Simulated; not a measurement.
**NiBi under changes of volume**

One of the cells (19.252 Å³/atom); the others are scaled copies at fixed shape and fractional positions:

```
Bi Ni
1.0
     4.11794    0.00000    0.00000
    -2.05897    3.56624    0.00000
     0.00000    0.00000    5.24381
Bi Ni
2 2
Cartesian
  2.0590 1.1887 3.9329
  0.0000 2.3775 1.3110
  0.0000 0.0000 0.0000
  0.0000 0.0000 2.6219
```

The cell comes from a database or a generator and needn't be the stable form of this composition.

- Program: an electronic-structure code
- Functional: PBE
- Potentials or basis: built-in PAW
- Cutoff: 420 eV (not typed: the program's choice for these potentials)
- k mesh: 8 × 8 × 5
- Occupations: fermi-dirac, width 0.05 eV
- Spin: collinear spin, ferromagnetic start
- Starting moments: [0.0, 0.0, 1.0, 1.0] μB

```csv
volume (Å³/atom),energy over the lowest point (meV/atom),pressure (GPa)
18.097,53.49,10.7
18.482,31.33,7.9
18.867,?,?
19.252,5.62,3.1
19.637,0.60,1.2
20.022,0.00,-0.6
20.407,3.37,-2.2
```

Question: What does the run at 18.867 Å³/atom give?

Answer: Energy over the lowest point 15.63 meV/atom; pressure 5.3 GPa.

Worked out: A Birch-Murnaghan fit of order 3 (a polynomial in V^(-2/3)) to the other rows has its minimum at 19.88 Å³/atom with B0 = V·E''(V) = 88 GPa and B' = 5.4 at fixed shape and positions, which overstates the stiffness. It gives 15.63 meV/atom at 18.867 Å³/atom, against the run's 15.63, and -dE/dV = 5.3 GPa, against 5.3.

Energies are extrapolated to zero smearing.

Caveats: the starting moments weren't kept.

Cost: 7 timed runs behind this (PBE single point; inputs of 4 atoms) took 11 to 19 s of wall time each (median 14 s), on 2 threads of Intel Xeon at 2.7 GHz. Launch command: `dft run input.yaml --threads 2 --pin off --max-ram 5120MiB --backend cpu --events-out ev --progress --plain --runs-dir out`. The hosts were shared, and the program was a development build.
